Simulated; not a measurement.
RbCuO2, a database entry at a rescaled volume

```
Cu O Rb
1.0
     2.38603    6.00002    0.00000
     2.38603   -6.00002    0.00000
     0.00000    0.00000   -5.42099
Cu O Rb
2 4 2
Direct
  0.00000 0.00000 0.75000
  0.00000 0.00000 0.25000
  0.10400 0.89600 0.00000
  0.89600 0.10400 0.50000
  0.89600 0.10400 0.00000
  0.10400 0.89600 0.50000
  0.30800 0.69200 0.75000
  0.69200 0.30800 0.25000
```

Level: r2SCAN, with U_eff = 2.13 eV on Cu d (all-electron-ortho-atomic projectors), collinear spin; 500 eV; 4×4×4 Γ-centred mesh; fermi-dirac occupations (width 0.1 eV); the program, fixed geometry.

The state carries no moments; the state need not be the lowest.

(1) Give the Bader charges.

(2) Where is the largest force?

(3) Metal or insulator? Give the gap.

(4) What does the stress say?

(5) What do density and ELF say about some of the short contacts?

Origin: a database entry at a rescaled volume. Caveats: the input typed no starting moments.

Results:

(1) Bader charges in e: Rb +0.87, Cu +1.19, O -1.03. In the mean Cu gives up most and O takes most.

(2) The largest is on O4 (and as large on other atoms): 0.61 eV/Å, components (0.00, 0.59, -0.13). It makes 35° with the line to a nearest neighbour, Cu1 at 1.84 Å, pointing towards it.

(3) The gap is 1.40 eV, indirect or between spins (the least direct gap found is 1.79 eV). A semilocal functional usually gives too small a gap.

(4) The pressure is -1.5 GPa (compression positive), so with the atoms held at these fractions the cell would first shrink. The principal stresses -2.9, -1.9, 0.3 GPa differ, so its shape would change too.

(5) Cu–O at 1.84 Å: least valence density 0.87 e/Å³ and ELF 0.31 there. Rb–O at 2.80 Å: least valence density 0.12 e/Å³ and ELF 0.04 there, a closed-shell (ionic or weak) contact. These are pseudo-fields; inside the PAW spheres they differ from the all-electron ones.

Cost: the run behind this (8 atoms in its input) needed 1.9 min of wall time on one thread (processor not recorded). The program was a development build.
